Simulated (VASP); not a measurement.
Wanted: the native input for a VASP 6.6.1 run.

```
Task                   : single point
Functional             : PBE
Potentials or basis    : VASP PAW PBE potentials, release 64 (Ni)
Cutoff                 : 520 eV
k mesh                 : 20 × 20 × 20
Occupations            : gaussian, width 0.1 eV
Spin                   : no spin polarisation
Further INCAR settings : ALGO = Normal; EDIFF = 1e-07; NBANDS = 11
```

The structure of Ni lies in POSCAR:

```
Ni                                      
1.0
   -0.0000000000      1.7013759823      1.7013759823
    1.7013759823      0.0000000000      1.7013759823
    1.7013759823      1.7013759823      0.0000000000
  Ni            
     1
Direct
     0.0000000000000000    0.0000000000000000    0.0000000000000000
```

The cell isn't the ideal one: a relaxed cell with its volume scaled by 0.91.

The input as run:

INCAR

```
PREC = Accurate ; ENCUT = 520
EDIFF = 1E-7 ; ISMEAR = 0
SIGMA = 0.1 ; LREAL = F
LASPH = T ; NELM = 60
ALGO = Normal ; ISIF = 2
LWAVE = F ; LCHARG = F
GGA = PE ; NBANDS = 11
```

KPOINTS

```
Automatic mesh
0
Gamma
  20 20 20
```

Potentials or basis: VASP PAW PBE potentials, release 64 (Ni).

The run is started by

```bash
$ cat potpaw_PBE.64/Ni/POTCAR > POTCAR
$ mpirun -np 1 vasp_std > vasp.out
```

It gave:

```yaml
Pressure: 23.7 GPa
Band_gap_on_the_k_mesh: none (metal or under the smearing width)
```

Caveat: so large a pressure means that the cell lies far from this level's equilibrium, or that cutoff or potentials fall short; the run has no spin polarisation.

It took 31 s on 1 thread of Intel(R) Xeon(R) Platinum 8259CL CPU @ 2.50GHz (Skylake/Cascade Lake) (shared host), peak memory 0.14 GiB.
